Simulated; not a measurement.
# How settings move the results for MnAu

```
Mn Au
1.0
     3.18872    0.00000    0.00000
     0.00000    3.18872    0.00000
     0.00000    0.00000    3.30986
Mn Au
1 1
Direct
  0.50000 0.50000 0.50000
  0.00000 0.00000 0.00000
```

Atoms are numbered in the order listed.

The cell is the one relaxed in the Materials Project (mp-12675), not relaxed further here; entries there can be hypothetical.

Other magnetic orders may lie lower; this is the state that the run reached.

Spin–orbit coupling is left out, though it moves levels of the heavy atoms by tenths of an eV or more.

These are results of an electronic-structure code, DFT, PBE, all-electron LAPW, scalar-relativistic, not measurements.

Numerical set-up: a Γ-centred 10×10×10 k mesh, Fermi–Dirac smearing of 0.03 eV, basis error target 0.25 meV/atom, spin-polarised from start moments Mn1 4 μB. One setting is then changed at a time.

| LAPW cutoff (eV) | free energy less the base's (meV/atom) | P (GPa) | moment (μB) |
| --- | --- | --- | --- |
| 286 (base) | 0.0 | -1.01 | 4.194 |
| 90 | ? | ? | 4.197 |
| 260 | 0.1 | -1.01 | 4.194 |
| 320 | 0.0 | -1.01 | 4.194 |
| 400 | 0.0 | -1.01 | 4.194 |

(1) What belongs in the row "90", column "P (GPa)"?

(2) Give the missing entry: row "90", column "free energy less the base's (meV/atom)".

Results:

(1) 1.88.

(2) 247.

Time and hardware: 5 timed runs behind this (inputs of 2 atoms) needed 72 s to 2.6 min of wall time each (median 2.2 min), on one thread of Arm Neoverse V2 or Intel Xeon Platinum 8375C (Ice Lake). Launch command: `dft run input.yaml --threads 1 --pin off --max-ram 3072MiB --backend cpu --events-out ev --progress --plain --runs-dir out`. The hosts were shared, and the program was a development build.
